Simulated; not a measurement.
## Bands of MnPt₃

```xyz
4
Lattice="3.8970 0.0000 0.0000 0.0000 3.8970 0.0000 0.0000 0.0000 3.8970" Properties=species:S:1:pos:R:3 pbc="T T T"
Mn    0.0000    0.0000    0.0000
Pt    0.0000    1.9485    1.9485
Pt    1.9485    0.0000    1.9485
Pt    1.9485    1.9485    0.0000
```

Atoms are numbered in the order listed.

The geometry is COD entry 1539005, unchecked; take it as a test cell.

The magnetic state is the one reached from the start moments; no search over orders was made, so it needn't be the ground state.

Spin–orbit coupling is left out, though it moves levels of the heavy atoms by tenths of an eV or more.

Computed with DFT, PBE, all-electron LAPW, scalar-relativistic.

Sampling and basis: a Γ-centred 9×9×9 k mesh, Fermi–Dirac smearing of 0.05 eV, basis error target 1 meV/atom, spin-polarised from start moments Mn1 4 μB, ending with a cell moment of 4.31 μB.

Points in fractions of the reciprocal vectors of this cell: Γ (0, 0, 0), X (0, 0.5, 0), M (0.5, 0.5, 0), R (0.5, 0.5, 0.5). The path joins them by straight lines in the order Γ–X–M–Γ–R–X–R–M; legs that retrace an earlier one aren't tabulated. Energies are in eV from the Fermi level.

Is there a gap?

none: bands cross the Fermi level, a metal.

List the levels between -5 and 5 eV at the symmetry points.


Γ spin-up: -3.32 (×3), -1.58 (×2), -0.37 (×2), -0.15 (×3), 0.12, 0.59 (×3), 1.80 (×3)
Γ spin-down: -2.64 (×3), -0.91 (×2), 0.28, 0.76 (×3), 2.00 (×3), 2.29 (×2), 2.68 (×3)
X spin-up: -4.83, -4.55 (×2), -4.35, -3.95 (×2), -2.94, -2.67, -2.05 (×2), -1.89, -1.85 (×2), -1.77, -1.11, -0.77, -0.17, 0.59
X spin-down: -4.43 (×2), -4.27, -3.59 (×2), -3.54, -2.83, -2.46, -1.92 (×2), -1.78, -0.65, 0.76, 1.00 (×2), 1.57, 1.83, 2.66
M spin-up: -4.97, -4.63, -4.62, -4.23 (×2), -3.97 (×2), -3.86, -3.12, -2.51 (×3), -2.04, -1.70, -1.60 (×2), -1.53, 0.77, 1.59, 1.99 (×2)
M spin-down: -4.76, -4.74, -4.54, -4.48, -4.12 (×2), -3.54 (×2), -3.02, -2.41 (×2), -2.40, -1.56, -1.43, -1.14, 1.33 (×2), 1.61, 2.17 (×2), 3.35, 3.53
R spin-up: -3.85 (×3), -3.38 (×3), -3.05 (×2), -0.52 (×3), -0.40 (×3), -0.35 (×2), -0.29, 0.13 (×3)
R spin-down: -3.74 (×3), -2.74 (×3), -1.97 (×2), -0.36, -0.30 (×3), 0.30 (×3), 2.02 (×3), 2.43 (×2)

Time and hardware: the run behind this (4 atoms in its input) took 2 min of wall time on one thread (processor not recorded). The program was a development build.
